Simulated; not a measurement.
The cell is AgBiS2 (R-3m) from a database of computed structures; cell and atoms were relaxed with r2SCAN. The symmetry is R-3m (No. 166, trigonal); a = 4.029 Å, c = 19.007 Å in the conventional setting, 22.26 Å³ an atom. Ag has 6 S at 2.79 Å; Bi has 6 S at 2.84 Å; S has 3 Ag at 2.79 Å and 3 Bi at 2.84 Å.

```xyz
4
Lattice="2.0144 1.1630 6.3357 -2.0144 1.1630 6.3357 0.0000 -2.3260 6.3357" Properties=species:S:1:pos:R:3 pbc="T T T"
Ag    0.0000    0.0000    9.5035
Bi    0.0000    0.0000    0.0000
S     0.0000    0.0000    4.7056
S     0.0000    0.0000   14.3015
```

The questions ask for values computed with a plane-wave code on this geometry. Calculated for a static, non-magnetic cell.

Given (8×8×8 mesh): With PBE the valence top lies at Γ–S₀ (0.60 of the way from Γ) and the conduction bottom at T, 0.50 eV higher; the smallest vertical gap, at T–H₂ (0.10 of the way from T), is 1.25 eV.

(1) Estimate the gap with PBE+SOC on 8×8×8.

(2) Estimate the gap with r2SCAN on 8×8×8.

(3) Roughly how does the cost of the PBE+SOC run (8×8×8) compare with r2SCAN's (8×8×8)?

(4) What do these levels agree on?

Answers

(1) PBE+SOC gives an indirect gap of 0.19 eV, from Γ–S₀ (0.65 of the way from Γ) to Γ; the least direct gap is 0.87 eV at k = (3/8, 3/8, -1/2). The gap differs by -0.31 eV from PBE's.

(2) With r2SCAN the valence top lies at Γ–S₀ (0.65 of the way from Γ) and the conduction bottom at T, 0.78 eV higher; the smallest vertical gap, at T–H₂ (0.10 of the way from T), is 1.54 eV. The gap differs by +0.28 eV from PBE's.

(3) About 2.3 times as much (70 core-seconds against 30 core-seconds, on 2 threads of Arm Neoverse V2 (shared host)).

(4) Spin-orbit coupling moves the least or the direct gap by up to 0.38 eV, so it has to be included where a tenth of an eV counts. All these functionals give a gap of the same kind, indirect.

Only the levels marked +SOC include spin-orbit coupling.

Where an edge lies off the special points, it is a point of the mesh or the k point where a search put PBE's edge or least direct gap, reused for the other functionals, whose own edges may lie a little apart; PBE's own value is read along its path and can be a few hundredths of an eV high.

Coordinates of k points refer to the reciprocal vectors of the primitive cell of the runs.
